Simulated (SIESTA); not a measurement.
# Ge3Sb2Te6 (C2/m) in SIESTA: reference runs, part 2 of 2

SIESTA 5.4.2.

## (3) Single point, PBE (atoms moved at random, drawn with an rms of 0.05 Å)

Input file Ge3Sb2Te6.fdf:

```
SystemName                      Ge3Sb2Te6
SystemLabel                     Ge3Sb2Te6
NumberOfSpecies                 3
NumberOfAtoms                   11
%block ChemicalSpeciesLabel
  1  52 Te
  2  51 Sb
  3  32 Ge
%endblock ChemicalSpeciesLabel

LatticeConstant                 1.0 Ang
%block LatticeVectors
     6.7802180000    -3.0480750000     0.0000000000
     6.7802180000     3.0480750000     0.0000000000
    -2.6422250000     0.0000000000     8.1546630000
%endblock LatticeVectors
AtomicCoordinatesFormat         Fractional
%block AtomicCoordinatesAndAtomicSpecies
     0.8299790000     0.8404670000     0.1734110000  1  Te
     0.8294200000     0.8341870000     0.6590640000  1  Te
     0.4966340000     0.5041550000     0.0000250000  1  Te
     0.1628530000     0.1722120000     0.8283130000  1  Te
     0.4963220000     0.5069970000     0.4983620000  1  Te
     0.1688610000     0.1575700000     0.3427450000  1  Te
     0.6667560000     0.6698870000     0.8378830000  2  Sb
     0.3331180000     0.3280410000     0.1588590000  2  Sb
     0.3329980000     0.3289620000     0.6671560000  3  Ge
    -0.0015350000     0.0058980000     0.5048010000  3  Ge
     0.6643640000     0.6818740000     0.3344380000  3  Ge
%endblock AtomicCoordinatesAndAtomicSpecies

%block kgrid.MonkhorstPack
    5   0   0  0.0
    0   5   0  0.0
    0   0   4  0.0
%endblock kgrid.MonkhorstPack
XC.Functional                   GGA
XC.Authors                      PBE
PAO.BasisSize                   DZP
PAO.EnergyShift                 0.003 Ry
Mesh.Cutoff                     800 Ry
OccupationFunction              FD
ElectronicTemperature           0.05 eV
MaxSCFIterations                120
SCF.MustConverge                false
SCF.Mixer.Method                Pulay
SCF.Mixer.Weight                0.25
SCF.Mixer.History               8
SCF.DM.Tolerance                5.0e-05
SCF.H.Tolerance                 1.0e-03 eV
WriteForces                     true
Charge.Mulliken                 end
%block PAO.Basis
  Te 4
  n=5 0 2
    5.635 0.000
  n=5 1 2
    7.297 0.000
  n=4 2 2
    3.260 0.000
  n=5 2 1
    7.297
  Sb 4
  n=5 0 2
    5.984 0.000
  n=5 1 2
    7.890 0.000
  n=4 2 2
    3.483 0.000
  n=5 2 1
    7.890
  Ge 4
  n=4 0 2
    5.972 0.000
  n=4 1 2
    8.196 0.000
  n=3 2 2
    3.189 0.000
  n=4 2 1
    8.196
%endblock PAO.Basis
```

Potentials or basis: PseudoDojo 0.4 standard (PBE files), DZP (energy shift 0.003 Ry; two zetas on semicore shells).

Launch:

```console
siesta < Ge3Sb2Te6.fdf > Ge3Sb2Te6.out 2>&1
```

Ge3Sb2Te6.out:

```text
Version         : 5.4.2

[... 6 lines left out ...]
 NOTE: Please see the manual for full details and compatibility measures.

reinit: Reading from standard input
reinit: Dumping input in INPUT_TMP.63185
************************** Dump of input data file ****************************
SystemName                      Ge3Sb2Te6
SystemLabel                     Ge3Sb2Te6
NumberOfSpecies                 3
NumberOfAtoms                   11
%block ChemicalSpeciesLabel
  1  52 Te
  2  51 Sb
  3  32 Ge
%endblock ChemicalSpeciesLabel
LatticeConstant                 1.0 Ang
%block LatticeVectors
     6.7802180000    -3.0480750000     0.0000000000
     6.7802180000     3.0480750000     0.0000000000
    -2.6422250000     0.0000000000     8.1546630000
%endblock LatticeVectors
AtomicCoordinatesFormat         Fractional
%block AtomicCoordinatesAndAtomicSpecies
     0.8299790000     0.8404670000     0.1734110000  1  Te
     0.8294200000     0.8341870000     0.6590640000  1  Te
     0.4966340000     0.5041550000     0.0000250000  1  Te
     0.1628530000     0.1722120000     0.8283130000  1  Te
[... 1027 lines left out ...]
Species: Sb
Atom  Qatom  Qorb
               5s      5s      5py     5pz     5px     5py     5pz     5px
               4dxy    4dyz    4dz2    4dxz    4dx2-y2 4dxy    4dyz    4dz2
               4dxz    4dx2-y2 5dxy    5dyz    5dz2    5dxz    5dx2-y2
   7 15.014   1.812   0.051   0.543   0.544   0.468   0.247   0.240   0.313
              1.962   1.961   1.963   1.963   1.964   0.047   0.047   0.045

              0.045   0.043   0.100   0.076   0.166   0.192   0.223
   8 15.007   1.808   0.055   0.524   0.543   0.492   0.260   0.242   0.299
              1.962   1.961   1.963   1.962   1.963   0.046   0.047   0.045

              0.045   0.044   0.099   0.073   0.163   0.191   0.221

Species: Ge
Atom  Qatom  Qorb
               4s      4s      4py     4pz     4px     4py     4pz     4px
               3dxy    3dyz    3dz2    3dxz    3dx2-y2 3dxy    3dyz    3dz2
               3dxz    3dx2-y2 4dxy    4dyz    4dz2    4dxz    4dx2-y2
   9 14.031   1.784   0.040   0.319   0.374   0.391   0.218   0.204   0.180
              1.998   1.997   1.989   1.989   1.987   0.010   0.011   0.016
[... 5 lines left out ...]
              0.015   0.016   0.068   0.046   0.130   0.151   0.156
  11 14.026   1.779   0.040   0.313   0.367   0.367   0.227   0.210   0.201
              1.998   1.997   1.989   1.989   1.987   0.010   0.011   0.016

              0.016   0.018   0.048   0.064   0.108   0.124   0.149

mulliken: Qtot =      168.000

Mulliken Atomic Populations:
Atom #   charge [q] valence [e]  Species
     1    -0.003905   16.003905  Te
     2     0.068705   15.931295  Te
     3     0.098384   15.901616  Te
     4     0.012937   15.987063  Te
     5    -0.090658   16.090658  Te
     6     0.064064   15.935936  Te
     7    -0.014220   15.014220  Sb
     8    -0.007423   15.007423  Sb
     9    -0.030828   14.030828  Ge
    10    -0.070861   14.070861  Ge
    11    -0.026194   14.026194  Ge
 Total    -0.000000

Job completed
```

It took 14 min on 1 thread of AMD EPYC 7R43 (Zen 3), shared host; peak memory 1.6 GiB.

Results:

```
Free energy            : -29357.6789 eV
Pressure               : 1.2 GPa
Largest force          : 0.295 eV/Å
Band gap on the k mesh : none (metal or under the smearing width)
```

Forces in eV/Å, atoms in the order of the input:
```
Te   0.221 -0.132  0.079
Te   0.127 -0.024  0.028
Te  -0.086  0.017  0.034
Te  -0.265 -0.056 -0.116
Te  -0.126 -0.020  0.052
Te   0.149  0.148 -0.051
Sb  -0.053  0.020 -0.096
Sb   0.136  0.114  0.211
Ge   0.036  0.020 -0.089
Ge  -0.040 -0.020 -0.084
Ge  -0.099 -0.067  0.032
```

Levels at points of the mesh, in eV from the Fermi level:
```tsv
k point	band 81	band 82	band 83	band 84	band 85	band 86	band 87	band 88
(0.00, 0.00, 0.00)	-1.50	-0.80	-0.44	-0.35	1.45	2.17	2.39	2.45
(0.00, 0.00, 0.50)	-0.65	-0.32	-0.28	-0.04	0.41	0.80	1.13	2.16
```

Caveat: the basis of atomic orbitals isn't converged, which shifts pressures, moduli and gaps. Spin-orbit coupling is left out, which matters for the levels of Sb, Te.
